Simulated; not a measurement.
# V: the effect of functional

Crystal: V.

```
V
1.0
    -1.51435    1.51435    1.51435
     1.51435   -1.51435    1.51435
     1.51435    1.51435   -1.51435
V
1
Direct
  0.00000 0.00000 0.00000
```

Alike in all runs:

- Program: an electronic-structure code
- Task: band structure
- Potentials or basis: all-electron LAPW, scalar-relativistic
- Basis error allowed: 0.001 eV/atom
- k mesh: 12 × 12 × 12
- Occupations: fermi-dirac, width 0.05 eV
- Spin: collinear spin, ferromagnetic start
- Starting moments: [2.0] μB

```tsv
functional	cutoff	pressure (GPa)
PBEsol	257 eV (chosen from the basis error)	-12.1
LDA	257 eV (chosen from the basis error)	-17.8
r2SCAN	258 eV (chosen from the basis error)	?
PBE	258 eV (chosen from the basis error)	-5.4
```

Task: What does the run with functional r2SCAN give?

Result: Pressure -6.7 GPa.

Caveats: the starting moments weren't kept (some runs).

Wall time of the runs: LDA band structure, 5.5 s; PBEsol band structure, 6.3 s; PBE band structure, 6.4 s; r2SCAN band structure, 13 s. They ran on 2 threads of Arm Neoverse V2. This isn't a like-for-like benchmark. The hosts were shared, so the times are rough. The program was a development build.
